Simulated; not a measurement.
## TiAs: single point with PBE

TiAs:

```xyz
4
Lattice="3.6802 0.0000 0.0000 -1.8401 3.1871 0.0000 0.0000 0.0000 6.0237" Properties=species:S:1:pos:R:3 pbc="T T T"
As    0.0000    2.1248    1.5059
As    1.8401    1.0624    4.5178
Ti    0.0000    0.0000    0.0000
Ti    0.0000    0.0000    3.0118
```

The cell is a database's computed one.

```
Program             : unnamed code
Task                : single point
Functional          : PBE
Potentials or basis : built-in PAW
Cutoff              : 420 eV (not typed: the program's choice for these potentials)
k mesh              : 8 × 8 × 5
Occupations         : gaussian, width 0.027 eV
Spin                : no spin polarisation
```

* Pressure: 1.1 GPa
* Band gap on the k mesh: none (metal or under the smearing width)

Stress tensor (GPa, compression positive):
```
0.51 0.00 0.00
0.00 0.51 0.00
0.00 0.00 2.16
```

Levels at points of the mesh, in eV from the Fermi level:
| k point | band 23 | band 24 | band 25 | band 26 | band 27 | band 28 | band 29 | band 30 | band 31 | band 32 |
| --- | --- | --- | --- | --- | --- | --- | --- | --- | --- | --- |
| (0.00, 0.00, 0.00) | -2.90 | -1.38 | -0.22 | -0.22 | -0.08 | -0.08 | 0.75 | 0.79 | 0.79 | 1.49 |
| (0.00, -0.50, 0.00) | -3.53 | -3.06 | -2.93 | -1.54 | -1.46 | 0.56 | 1.01 | 1.05 | 1.28 | 1.54 |

It took 1.6 s on 2 threads of Arm Neoverse V2 (shared host), peak memory 0.37 GiB.
